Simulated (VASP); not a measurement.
Input of a VASP 6.6.1 run:

Contents of POSCAR:

```
MgSe
1.0
    0.0000000000      2.7255000000      2.7255000000
    2.7255000000      0.0000000000      2.7255000000
    2.7255000000      2.7255000000      0.0000000000
Se Mg
1 1
Direct
    0.5000000000      0.5000000000      0.5000000000
    0.0000000000      0.0000000000      0.0000000000
```

INCAR.step1

```
SYSTEM = MgSe
PREC = Accurate ; ENCUT = 630
EDIFF = 1E-8 ; ISMEAR = -5
SIGMA = 0.05 ; LREAL = .False.
LASPH = .True. ; NELM = 100
ALGO = Fast ; ISIF = 3
LWAVE = .False. ; LCHARG = .False.
GGA = PS ; IVDW = 13
IBRION = 2 ; NSW = 40
EDIFFG = -0.002
```

INCAR.step2

```
SYSTEM = MgSe
PREC = Accurate ; ENCUT = 630
EDIFF = 1E-8 ; ISMEAR = -5
SIGMA = 0.05 ; LREAL = .False.
LASPH = .True. ; NELM = 100
ALGO = Fast ; ISIF = 3
LWAVE = .False. ; LCHARG = .False.
GGA = PS ; IVDW = 13
IBRION = 6 ; NFREE = 2
POTIM = 0.015 ; NSW = 1
```

File KPOINTS:

```
Automatic mesh
0
Gamma
  6 6 6
  0 0 0
```

Potentials or basis: VASP PAW PBE potentials, release 64 (Se_GW, Mg_GW).

Run with:

```bash
$ cat potpaw_PBE.64/Se_GW/POTCAR potpaw_PBE.64/Mg_GW/POTCAR > POTCAR
$ cp INCAR.step1 INCAR
$ mpirun -np 1 vasp_std > vasp.out
$ cp CONTCAR POSCAR
$ cp INCAR.step2 INCAR
$ mpirun -np 1 vasp_std > vasp.out
```

(1) Estimate the elastic constants C11, C12, C44.

(2) What does it give for the Voigt bulk modulus?

(3) What does it give for the relaxed cell?

(4) Predict the space group after relaxing (to 0.05 Å).

Results:

(1) 137, 34, 44 GPa.

(2) 68 GPa.

(3) a = 3.826 Å, b = 3.826 Å, c = 3.826 Å, α = 60.00°, β = 60.00°, γ = 60.00°.

(4) Fm-3m (No. 225).

Caveat: the PAW data sets were made with another functional, which shifts forces and pressure a little.

Time and hardware: the PBEsol+D4 elastic-constant run behind this (2 atoms in its input) needed 2.6 min of wall time on one MPI rank of Intel Xeon Platinum 8559C (Emerald Rapids). The host was shared with other jobs, which can slow a run.
